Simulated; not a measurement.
This script makes an equation of state with a fit of SnSb, space group R-3m with the program, Python API.

`run_eos.py`
```python
import dft as az
import numpy as np
from pymatgen.analysis.eos import EOS

params = {
    "filling": "cold",
    "ecut": 500,
    "kgrid": (8, 8, 8),
}

vectors0 = np.array([
    [2.153415, 1.243275, 3.573747],
    [-2.153415, 1.243275, 3.573747],
    [0.0, -2.486549, 3.573747],
])
sites = [
    ("Sn", (0.0, 0.0, 0.0)),
    ("Sb", (0.5, 0.5, 0.5)),
]


def on_lattice(cell):
    crystal = az.Crystal(lattice=az.Lattice.of(cell))
    for symbol, position in sites:
        crystal = crystal.atom(symbol, position)
    return crystal


def main() -> None:
    volumes, energies = [], []
    for scale in np.linspace(0.9, 1.1, 9):
        cell = vectors0 * scale ** (1 / 3)
        base = (
            on_lattice(cell).calculation()
            .functional(az.Functional.PBESOL)
            .occupations(params["filling"], width=100 * az.meV)
            .basis(params["ecut"])
            .kpoints(*params["kgrid"])
        )
        summary = base.run(threads=1, backend="cpu").report
        volumes.append(abs(np.linalg.det(cell)) / len(sites))
        energies.append(summary["free_energy_ev"] / len(sites))
        print(f"V = {volumes[-1]:8.4f} A^3/atom  F = {energies[-1]:.5f} eV/atom")

    for form in ["pourier_tarantola", "vinet"]:
        fit = EOS(eos_name=form).fit(volumes, energies)
        print(f"{form:18s} V0 {fit.v0:8.4f} A^3/atom  B0 {fit.b0_GPa:7.1f} GPa  B1 {fit.b1:5.2f}")


if __name__ == "__main__":
    main()
```

Its results, one of them left out:

| V (Å³/atom) | F less the lowest row shown (meV/atom) |
| --- | --- |
| 25.833 | 42.54 |
| 26.551 | 19.26 |
| 27.269 | 5.53 |
| 27.986 | 0.00 |
| 28.704 | 1.54 |
| 29.421 | 9.16 |
| 30.139 | 21.97 |
| 30.857 | 39.21 |
| 31.574 | ? |

What is the missing energy at 31.574 Å³ an atom?

A third-order Birch-Murnaghan fit, E = E0 + (9 V0 B0 / 16) [(t - 1)³ B' + (t - 1)² (6 - 4t)] with t = (V0/V)^(2/3), through the 8 rows shown gives V0 = 28.174 Å³, B0 = 59.3 GPa, B' = 4.98 and E0 = -0.22 meV. At V = 31.574 Å³, t = 0.92685, and the fit extrapolates to 60.31 meV. The run gave 60.27 meV, a miss of 0.04 meV.

What to keep in mind:
- Shape and fractional positions are held along the curve, so the bulk modulus is an upper value where they are free to relax.
- For a metal this k-point mesh is coarse: on a finer one energies can move by several to tens of meV an atom and pressures by half a GPa or more, differences at one mesh by less.
- The structure is a deposited one; some such entries were measured under pressure or heat, so a shift against it needn't be the functional's error alone.
- Timing: 38 s on 1 thread of Arm Neoverse V2, on a shared host, peak memory 0.53 GiB.
